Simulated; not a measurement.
## An inverse problem

Cell vectors (Å):

```
0.0000 3.7301 3.7301
3.7301 0.0000 3.7301
3.7301 3.7301 0.0000
```

```json
{"atom": "X", "a": "0.0000", "b": "0.0000", "c": "0.0000"}
{"atom": "I", "a": "0.5000", "b": "0.5000", "c": "0.5000"}
```

Computed with LDA, PAW on the program's default frozen-core files (fitted under PBE), scalar-relativistic. k mesh 6×6×6, strains of ±0.005, fixed occupations.

Elastic constants of a crystal by Kohn-Sham DFT: slopes of the stress over finite engineering strains of the given cell, Voigt indices, Cartesian axes as in the cell vectors.

| index | elastic (GPa) |
| --- | --- |
| 11 | 34 |
| 12 | 2.8 |
| 44 | 1.9 |

All X atoms are one element. Which one was computed?

Cs; the crystal is CsI (Fm-3m, a database entry that needn't be its stable phase).

Keep in mind: frozen-core PAW files fitted under PBE, their cores solved anew for the functional of the run.

Timing: the LDA elastic-constant run behind this (2 atoms in its input) took 50 s of wall time on one thread of Arm Neoverse N1, with a peak memory of 0.39 GiB. The host was shared, so the time is rough. The program was a development build.
